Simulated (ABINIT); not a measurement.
# NbRu (C2/m) in ABINIT: settings compared

Aim: see how the results for NbRu move with the level of theory and the settings. Levels: BLYP, AM05, r2SCAN, SCAN. Tasks: single point.

All numbers are computed with ABINIT 10.8.3 (patched build); they aren't measurements. Logs are shortened: lines on timing, memory, paths and dates and some standing lists are left out, and cuts for length are marked. The log counts tension as positive stress, the text compression.

**1. Starting point**

It takes space group C2/m (No. 12, monoclinic). Conventional cell: a = 4.658 Å, b = 3.274 Å, c = 4.237 Å, α = 90.00°, β = 90.20°, γ = 90.00°. Ru (site symmetry 2/m) has 4 Nb at 2.68 Å and 4 Ru at 2.85 Å as nearest neighbours. Around Nb (site symmetry 2/m) lie 4 Ru at 2.68 Å and 4 Nb at 2.85 Å.

The cell comes from a database or a generator and needn't be the stable form of this composition.

**2. Single point, BLYP**

run.abi reads:

```
# Pseudopotentials
pp_dirpath "./"
pseudos "Ru.GGA_PBE-JTH.xml, Nb.GGA_PBE-JTH.xml"

# Structure
acell 2.8467715676 2.8467715676 4.2371117851 Angstrom
rprim
     0.8180962879    -0.5750812670     0.0000000000
     0.8180962879     0.5750812670     0.0000000000
    -0.0034189726     0.0000000000     0.9999941553
ntypat 2
znucl 44 41
natom 2
typat 1 2
xred
     0.5000000000     0.5000000000     0.5000000000
     0.0000000000     0.0000000000     0.0000000000
chkprim 0
chksymtnons 0
tolsym 1.0e-6

# Plane-wave basis
ecut 19.0
pawecutdg 38.0
pawxcdev 0

# k points
kptopt 1
ngkpt 10 10 6
nshiftk 1
shiftk 0.0 0.0 0.0

# Exchange and correlation
ixc -106131

# Bands and occupations
nband 19
occopt 3
tsmear 0.05 eV

# SCF cycle
nstep 100
tolvrs 1.0e-9

# Output
iomode 3
prtwf 0
prtden 0
prteig 0
prtebands 0
```

Potentials or basis: JTH PAW PBE v2.0.

Launch:

```
> abinit run.abi > log 2>&1
```

run.abo:

```text
.Version 10.8.3 of ABINIT
 Symmetries : space group C2/m (# 12); Bravais mC (1-face-center monocl.)
================================================================================
 Values of the parameters that define the memory need of the present run
     intxc =       0    ionmov =       0      iscf =      17    lmnmax =      18
     lnmax =       6     mgfft =      32  mpssoang =       3    mqgrid =    3001
     natom =       2  nloc_mem =       2    nspden =       1   nspinor =       1
    nsppol =       1      nsym =       4    n1xccc =       1    ntypat =       2
    occopt =       3   xclevel =       2
       mpw =         878          nfft =       18432          nkpt =         172
 PAW method is used; the additional fine FFT grid is defined by:
   mgfftf=        48    nfftf =     43200
================================================================================
================================================================================

--------------------------------------------------------------------------------
------------- Echo of variables that govern the present computation ------------
--------------------------------------------------------------------------------
 -outvars: echo values of preprocessed input variables --------
            acell      5.3796186058E+00  5.3796186058E+00  8.0069808387E+00 Bohr
              amu      1.01070000E+02  9.29063800E+01
          chkprim           0
      chksymtnons           0
             ecut      1.90000000E+01 Hartree
                       outvar_i_n : Printing only first  50 k-points.
              ixc     -106131
                       outvar_i_n : Printing only first  50 k-points.
         kptrlatt       10    0    0      0   10    0      0    0    6
          kptrlen      4.80418850E+01
            natom           2
            nband          19
            ngfft          24      24      32
          ngfftdg          30      30      48
             nkpt         172
            nstep         100
             nsym           4
           ntypat           2
                       prtocc : prtvol=0, do not print more k-points.
           occopt           3
        pawecutdg      3.80000000E+01 Hartree
         pawxcdev           0
           prtden           0
        prtebands           0
           prteig           0
            prtwf           0
            rprim      8.1809628790E-01 -5.7508126700E-01  0.0000000000E+00
                       8.1809628790E-01  5.7508126700E-01  0.0000000000E+00
                      -3.4189726000E-03  0.0000000000E+00  9.9999415530E-01
          spgroup          12
           tolsym      1.00000000E-06
           tolvrs      1.00000000E-09
           tsmear      1.83746611E-03 Hartree
            typat      1  2
           useylm           1
                       outvars : Printing only first  50 k-points.
           xangst      2.3216899674E+00 -2.6622251194E-17  2.1185435102E+00
                       0.0000000000E+00  0.0000000000E+00  0.0000000000E+00
            xcart      4.3873581877E+00 -5.0308763611E-17  4.0034670201E+00
                       0.0000000000E+00  0.0000000000E+00  0.0000000000E+00
             xred      5.0000000000E-01  5.0000000000E-01  5.0000000000E-01
                       0.0000000000E+00  0.0000000000E+00  0.0000000000E+00
            znucl       44.00000   41.00000

================================================================================

 chkinp: Checking input parameters for consistency.

================================================================================
== DATASET  1 ==================================================================

--- !DatasetInfo
iteration_state: {dtset: 1, }
dimensions: {natom: 2, nkpt: 172, mband: 19, nsppol: 1, nspinor: 1, nspden: 1, mpw: 878, }
cutoff_energies: {ecut:  19.0, pawecutdg:  38.0, }
electrons: {nelect:   2.90000000E+01, charge:   0.00000000E+00, occopt:   3.00000000E+00, tsmear:   1.83746611E-03, }
meta: {optdriver: 0, ionmov: 0, optcell: 0, iscf: 17, paral_kgb: 0, }
...

 Real(R)+Recip(G) space primitive vectors, cartesian coordinates (Bohr,Bohr^-1):
 R(1)=  4.4010460 -3.0937179  0.0000000  G(1)=  0.1136094 -0.1616178  0.0003884
 R(2)=  4.4010460  3.0937179  0.0000000  G(2)=  0.1136094  0.1616178  0.0003884
 R(3)= -0.0273756  0.0000000  8.0069340  G(3)=  0.0000000  0.0000000  0.1248917
 Unit cell volume ucvol=  2.1803834E+02 bohr^3
 Angles (23,13,12)=  9.01602593E+01  9.01602593E+01  7.02106471E+01 degrees

 Coarse grid specifications (used for wave-functions):

 getcut: wavevector=  0.0000  0.0000  0.0000  ngfft=  24  24  32
         ecut(hartree)=     19.000   => boxcut(ratio)=   2.03677

 Fine grid specifications (used for densities):

 getcut: wavevector=  0.0000  0.0000  0.0000  ngfft=  30  30  48
         ecut(hartree)=     38.000   => boxcut(ratio)=   2.00965

--- Pseudopotential description ------------------------------------------------
- pspini: atom type   1  psp file is ./Ru.GGA_PBE-JTH.xml
 Pseudopotential format is: paw10
 basis_size (lnmax)=  6 (lmn_size= 18), orbitals=   0   0   1   1   2   2
 Spheres core radius: rc_sph= 2.21046734
[... 44 lines left out ...]

--- !ResultsGS
iteration_state: {dtset: 1, }
comment   : Summary of ground state results
lattice_vectors:
- [  4.4010460,  -3.0937179,   0.0000000, ]
- [  4.4010460,   3.0937179,   0.0000000, ]
- [ -0.0273756,   0.0000000,   8.0069340, ]
lattice_lengths: [   5.37962,    5.37962,    8.00698, ]
lattice_angles: [ 90.160,  90.160,  70.211, ] # degrees, (23, 13, 12)
lattice_volume:   2.1803834E+02
convergence: {deltae:  1.058E-10, res2:  5.851E-10, residm:  1.165E-03, diffor: null, }
etotal    :  -1.53116072E+02
entropy   :   0.00000000E+00
fermie    :   5.33834875E-01
cartesian_stress_tensor: # hartree/bohr^3
- [ -1.93258411E-04,   0.00000000E+00,  -6.71834205E-06, ]
- [  0.00000000E+00,  -2.64503702E-04,   0.00000000E+00, ]
- [ -6.71834205E-06,   0.00000000E+00,  -2.24581728E-04, ]
pressure_GPa:   6.6917E+00
xred      :
- [  5.0000E-01,   5.0000E-01,   5.0000E-01, Ru]
- [  0.0000E+00,   0.0000E+00,   0.0000E+00, Nb]
cartesian_forces: # hartree/bohr
- [ -0.00000000E+00,  -0.00000000E+00,  -0.00000000E+00, ]
- [ -0.00000000E+00,  -0.00000000E+00,  -0.00000000E+00, ]
force_length_stats: {min:   0.00000000E+00, max:   0.00000000E+00, mean:   0.00000000E+00, }
...

 Integrated electronic density in atomic spheres:
 ------------------------------------------------
 Atom  Sphere_radius  Integrated_density
    1        2.21047         13.74151329
    2        2.22094         10.20820495

================================================================================

 ----iterations are completed or convergence reached----

 Mean square residual over all n,k,spin=   10.606E-07; max=  11.651E-04
 reduced coordinates (array xred) for    2 atoms
       0.500000000000      0.500000000000      0.500000000000
       0.000000000000      0.000000000000      0.000000000000
 rms dE/dt=  0.0000E+00; max dE/dt=  0.0000E+00; dE/dt below (all hartree)
    1       0.000000000000      0.000000000000      0.000000000000
    2       0.000000000000      0.000000000000      0.000000000000

 cartesian coordinates (angstrom) at end:
    1      2.32168996740463    -0.00000000000000     2.11854351022637
    2      0.00000000000000     0.00000000000000     0.00000000000000

 cartesian forces (hartree/bohr) at end:
    1     -0.00000000000000    -0.00000000000000    -0.00000000000000
    2     -0.00000000000000    -0.00000000000000    -0.00000000000000
 frms,max,avg= 0.0000000E+00 0.0000000E+00   0.000E+00  0.000E+00  0.000E+00 h/b

 cartesian forces (eV/Angstrom) at end:
    1     -0.00000000000000    -0.00000000000000    -0.00000000000000
    2     -0.00000000000000    -0.00000000000000    -0.00000000000000
 frms,max,avg= 0.0000000E+00 0.0000000E+00   0.000E+00  0.000E+00  0.000E+00 e/A
 length scales=  5.379618605785  5.379618605785  8.006980838695 bohr
              =  2.846771567600  2.846771567600  4.237111785100 angstroms
 Fermi (or HOMO) energy (hartree) =   0.53383   Average Vxc (hartree)=  -0.44160
 Eigenvalues (hartree) for nkpt= 172  k points:
 kpt#   1, nband= 19, wtk=  0.00167, kpt=  0.0000  0.0000  0.0000 (reduced coord)
  -2.13497   -1.49311   -1.03540   -1.02890   -1.02164   -0.61472   -0.59499   -0.58839
   0.28268    0.34694    0.40542    0.44144    0.47394    0.50941    0.52532    0.55885
   0.63399    0.63790    0.64133
      occupation numbers for kpt#   1
   2.00000    2.00000    2.00000    2.00000    2.00000    2.00000    2.00000    2.00000
   2.00000    2.00000    2.00000    2.00000    2.00000    2.00000    1.98074    0.00000
   0.00000    0.00000    0.00000
 prteigrs : prtvol=0 or 1, do not print more k-points.

--- !EnergyTerms
iteration_state     : {dtset: 1, }
comment             : Components of total free energy in Hartree
kinetic             :  2.48502517889205E+01
hartree             :  2.50455079782534E+01
xc                  : -1.03108245982712E+01
Ewald energy        : -1.27650058236319E+02
psp_core            :  6.36007896329465E+00
local_psp           : -9.23604640262987E+01
PAW spherical_terms :  2.09501466855911E+01
internal            : -1.53115361444829E+02
'-kT*entropy'       : -7.22905531204145E-04
total_energy        : -1.53116084350360E+02
total_energy_eV     : -4.16650091172985E+03
...

--- !EnergyTermsDC
iteration_state     : {dtset: 1, }
comment             : '"Double-counting" decomposition of free energy'
band_energy         : -1.14350062649411E+01
Ewald energy        : -1.27650058236319E+02
psp_core            :  6.36007896329465E+00
xc_dc               : -2.27505199117762E+01
PAW spherical_terms :  2.36015632096489E+00
internal            : -1.53115349128776E+02
'-kT*entropy'       : -7.22905531204145E-04
total_energy_dc     : -1.53116072034308E+02
total_energy_dc_eV  : -4.16650057659300E+03
...

--- !EnergyTermsWithPAWCore
iteration_state     : {dtset: 1, }
comment             : 'Components of total free energy, including PAW core contributions'
Total energy        : -8.35205342659988E+03
Total energy DC     : -8.35205341428383E+03
Total energy (eV)   : -2.27270951738278E+05
Total energy DC (eV): -2.27270951403142E+05
...

 Cartesian components of stress tensor (hartree/bohr^3)
  sigma(1 1)= -1.93258411E-04  sigma(3 2)=  0.00000000E+00
  sigma(2 2)= -2.64503702E-04  sigma(3 1)= -6.71834205E-06
  sigma(3 3)= -2.24581728E-04  sigma(2 1)=  0.00000000E+00

-Cartesian components of stress tensor (GPa)         [Pressure=  6.6917E+00 GPa]
- sigma(1 1)= -5.68585875E+00  sigma(3 2)=  0.00000000E+00
- sigma(2 2)= -7.78196759E+00  sigma(3 1)= -1.97660447E-01
- sigma(3 3)= -6.60742256E+00  sigma(2 1)=  0.00000000E+00

== END DATASET(S) ==============================================================
================================================================================

 -outvars: echo values of variables after computation  --------
            acell      5.3796186058E+00  5.3796186058E+00  8.0069808387E+00 Bohr
           etotal     -1.5311607203E+02
            fcart     -0.0000000000E+00 -0.0000000000E+00 -0.0000000000E+00
                      -0.0000000000E+00 -0.0000000000E+00 -0.0000000000E+00
            rprim      8.1809628790E-01 -5.7508126700E-01  0.0000000000E+00
                       8.1809628790E-01  5.7508126700E-01  0.0000000000E+00
                      -3.4189726000E-03  0.0000000000E+00  9.9999415530E-01
           strten     -1.9325841075E-04 -2.6450370221E-04 -2.2458172816E-04
                       0.0000000000E+00 -6.7183420509E-06  0.0000000000E+00
           xangst      2.3216899674E+00 -2.6622251194E-17  2.1185435102E+00
                       0.0000000000E+00  0.0000000000E+00  0.0000000000E+00
             xred      5.0000000000E-01  5.0000000000E-01  5.0000000000E-01
                       0.0000000000E+00  0.0000000000E+00  0.0000000000E+00
 Calculation completed.
```

Run time: 81 s. Hardware: 1 thread of Arm Neoverse V2, shared host; peak memory 0.17 GiB.

What came out:

```
Free energy                                           : -4166.5006 eV
Pressure                                              : 6.7 GPa
Band gap on the k mesh                                : none (metal or under the smearing width)
Valence electrons inside the program's atomic spheres : Ru 13.74; Nb 10.21
```

Stress tensor (GPa, compression positive):
```
5.69 0.00 0.20
0.00 7.78 0.00
0.20 0.00 6.61
```

Levels at points of the mesh, in eV from the Fermi level:
```csv
k point,band 11,band 12,band 13,band 14,band 15,band 16,band 17,band 18,band 19
"(0.00, 0.00, 0.00)",-3.49,-2.51,-1.63,-0.66,-0.23,0.68,2.73,2.83,2.93
"(0.50, 0.00, 0.00)",-2.94,-2.26,-2.01,-1.39,-0.67,0.13,2.19,3.34,3.80
"(0.50, 0.50, 0.00)",-4.94,-3.90,1.19,1.29,1.56,2.46,3.46,4.27,5.27
"(0.00, 0.00, 0.50)",-2.94,-1.78,-1.52,-0.94,-0.69,-0.37,-0.16,1.79,1.94
"(0.50, 0.00, 0.50)",-3.42,-3.06,-0.16,0.51,1.45,2.10,2.17,2.95,3.25
"(0.50, 0.50, 0.50)",-3.36,-2.78,-1.94,-1.05,-0.06,1.24,1.55,5.18,7.39
```

Caveat: the PAW data sets were made with another functional, which shifts forces and pressure a little.

[end of part 1 of 2]
